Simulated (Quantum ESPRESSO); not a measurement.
## SnPt under changes of volume

One of the cells (19.814 Å³/atom); the others are scaled copies at fixed shape and fractional positions:

```
Pt Sn
1.0
     4.10140    0.00000    0.00000
    -2.05070    3.55192    0.00000
     0.00000    0.00000    5.44050
Pt Sn
2 2
Direct
  0.00000 0.00000 0.50000
  0.00000 0.00000 0.00000
  0.66667 0.33333 0.75000
  0.33333 0.66667 0.25000
```

```yaml
Program: Quantum ESPRESSO 7.5
Functional: PBE
Potentials_or_basis: SSSP 1.3 efficiency PBE
Cutoff: 816 eV
Density_cutoff: 6531 eV
k_mesh: 8 × 8 × 5
Occupations: fermi-dirac, width 0.05 eV
Spin: no spin polarisation
```

```tsv
volume (Å³/atom)	energy over the lowest point (meV/atom)	pressure (GPa)
18.625	122.63	19.7
19.022	79.31	15.1
19.418	46.62	11.1
19.814	?	?
20.210	8.42	4.3
20.607	0.92	1.5
21.003	0.00	-1.0
```

Q: What does the run at 19.814 Å³/atom give?

A: Energy over the lowest point 23.33 meV/atom; pressure 7.5 GPa.

Worked out: A Birch-Murnaghan fit of order 3 (a polynomial in V^(-2/3)) to the other rows has its minimum at 20.86 Å³/atom with B0 = V·E''(V) = 130 GPa and B' = 5.2 at fixed shape and positions, which overstates the stiffness. It gives 23.36 meV/atom at 19.814 Å³/atom, against the run's 23.33, and -dE/dV = 7.7 GPa, against 7.5.

Energies are extrapolated to zero smearing.

Time and hardware: 7 timed runs behind this (PBE single point; inputs of 4 atoms) took 48 to 57 s of wall time each (median 50 s), on 2 MPI ranks of AMD EPYC 7R43 (Zen 3). Launch command: `OMP_NUM_THREADS=1 mpirun -n 2 pw.x -nk 2 -in pw.in > pw.out`. The hosts were shared, so the times are rough.
